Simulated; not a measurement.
**TaRu under strain**

The calculation used an electronic-structure code, DFT r2SCAN, scalar-relativistic, plane waves, PAW. Run with 500 eV cutoff, 18×18×16 k-mesh, Gaussian smearing of 0.10 eV, no spin polarisation.

Reference structure (relaxed):

```xyz
2
Lattice="3.0434 0.0000 0.0000 0.0000 3.0434 0.0000 0.0000 0.0000 3.3936" Properties=species:S:1:pos:R:3 pbc="T T T"
Ta    1.5217    1.5217    1.6968
Ru    0.0000    0.0000    0.0000
```

Deformation: all cell vectors scaled alike, the atoms relaxed, all within the symmetry that the strain leaves. Energies are extrapolated to zero smearing. On this cell's mesh the reference holds a stress of up to 0.39 GPa.

Spin–orbit coupling is left out, which can shift energies with elements as heavy as these.

```tsv
strain (%)	ΔE (meV/atom)	a (Å)	b (Å)	c (Å)
-4.5	279.4	2.906	2.906	3.241
-3.0	118.2	2.952	2.952	3.292
-1.5	28.1	2.998	2.998	3.343
+0.0	0.0	3.043	3.043	3.394
+1.5	25.7	3.089	3.089	3.445
+3.0	97.7	3.135	3.135	3.495
+4.5	209.3	3.180	3.180	3.546
```

Question: What stiffness (1/V) d²E/dε² at zero strain does a cubic fit over all points give?

Answer: A cubic fit gives (1/V) d²E/dε² = 2462 GPa at zero strain (nine times the bulk modulus at fixed shape).

Cost: 7 runs of about 6.1 core-minutes in all, on Intel Xeon Platinum 8259CL (Skylake/Cascade Lake) (shared hosts).